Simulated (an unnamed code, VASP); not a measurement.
**Two plane-wave programs on AlAu**

```xyz
8
Lattice="6.4160 0.0000 0.0721 0.0000 3.4238 0.0000 -0.2828 0.0000 6.4036" Properties=species:S:1:pos:R:3 pbc="T T T"
Al    5.8393    2.5678    2.1151
Al    0.2939    0.8559    4.3606
Al    3.3207    2.5678    5.2980
Al    2.8125    0.8559    1.1777
Au    1.8450    2.5678    3.1027
Au    4.2882    0.8559    3.3730
Au    1.2085    2.5678    0.0193
Au    4.9247    0.8559    6.4564
```

Alike in both runs: functional PBE; k mesh 6 × 10 × 6; occupations gaussian, width 0.1 eV; no spin polarisation.

The unnamed code relaxed the structure, and its values are those at the end. VASP's run is a single point on that final structure, the one shown.

|  | VASP | unnamed code |
| --- | --- | --- |
| version | VASP 6.6.1 | unnamed code |
| potentials or method | VASP PAW PBE potentials, release 64 (Al, Au) | scalar-relativistic, plane waves, PAW |
| plane-wave cutoff (eV) | 520 | 420 |
| valence electrons in the cell | 56 | 88 |

|  | VASP | unnamed code | unnamed code less VASP |
| --- | --- | --- | --- |
| gap on the k mesh at the Fermi level (eV) | none | none | - |
| pressure (GPa) | -0.2 | 0.0 | +0.21 |

A gap of «none» marks a metal or a gap that the smearing closes. The two sets of potentials don't hold the same shells in valence.

Spin-orbit coupling is left out, which matters for the levels of Au.

How long it took:

- unnamed code: 37 s of wall time on 4 threads of an Intel Xeon 6975P-C (Granite Rapids), started by `dft run input.yaml --threads 4 --pin off --max-ram 7168MiB --backend cpu --events-out ev --progress --plain --runs-dir out`.

Each run was timed once on a shared host, so it is rough. The unnamed code's time covers its whole relaxation, of 7 steps. The unnamed code was a development build.
